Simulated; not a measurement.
# IrO$_{2}$: checking an input

The cell (6 atoms) is IrO$_{2}$ as a measured crystal structure (space group P4_2/mnm). The computed pressure is over 10 GPa in size, so the cell is far from the computed equilibrium volume. Source: COD entry 5910069; the sample's temperature and pressure aren't taken into account, and it need not be the stable phase.

These are results of DFT, PBE+U, PAW, plane waves, scalar-relativistic, not measurements.

```yaml
crystal:
  lattice:
    - [4.49, 0.0, 0.0]
    - [0.0, 4.49, 0.0]
    - [0.0, 0.0, 3.14]
  atoms:
    - { symbol: Ir, position: [0.0, 0.0, 0.0], spin: 1.0 }
    - { symbol: Ir, position: [0.5, 0.5, 0.5], spin: 1.0 }
    - { symbol: O, position: [0.3077, 0.3077, 0.0] }
    - { symbol: O, position: [0.1923, 0.8077, 0.5] }
    - { symbol: O, position: [0.6923, 0.6923, 0.0] }
    - { symbol: O, position: [0.8077, 0.1923, 0.5] }
magnetization:
  spin_polarized: true
hamiltonian:
  xc: pbe
  pseudopotentials: { kind: paw }
  hubbard: { sites: [{ species: Ir, l: d, u_eff: 3.6 }] }
basis:
  ecutwfc: 420
kpoints:
  mp_grid: { grid: [5, 5, 7] }
scf:
  occupations: { method: fixed }
  lower_state_search: "off"
  max_iter: 70
output:
  forces: true
  stress: true
```

A small moment in a metal is sensitive to the mesh and the smearing. Only one magnetic start was run, with no search, so the state need not be the lowest.

Command:
```sh
dft run input.yaml --threads 2 --pin off --max-ram 5120MiB --backend cpu --events-out ev --progress --plain --runs-dir out
```

Machine: 2 threads of Arm Neoverse V2, with other jobs on the host.

Question: Does the program run this input?

Answer: No, it refuses it: inconsistent input (scf.occupations.method, magnetization): a σ = 0 step fill (method: fixed, or a smearing width below the step floor) with no hard lock on the total moment puts the same N_el/2 bands in each spin channel, which gives a total moment of zero, but the starting moments sum to +2.0000 μB; make the starting moments (crystal.atoms[].spin / magnetization.per_species / magnetization.initial_magnetization) sum to zero, or set magnetization.spin_locking.lock_magnetization: hard with an even integer magnetization.initial_magnetization, or use a smearing method with a finite width, such as fermi_dirac

Question: What has to change?

Answer: The setting at fault is “fixed occupations”: with Gaussian smearing of 0.05 eV and the automatic number of bands the same cell converges in 16 iterations, ferromagnetic, site moments Ir1 0.12, Ir2 0.12 μB, total 0.61 μB per cell, no gap on the k-mesh. Changes that cure it: Fermi–Dirac smearing of 0.1 eV (21 iterations, free energy shifted by -7.2 meV/atom, zero-width estimate shifted by +0.8 meV/atom, forces change by up to 0.004 eV/Å, moments Ir1 0.02, Ir2 0.02 μB against Ir1 0.12, Ir2 0.12).
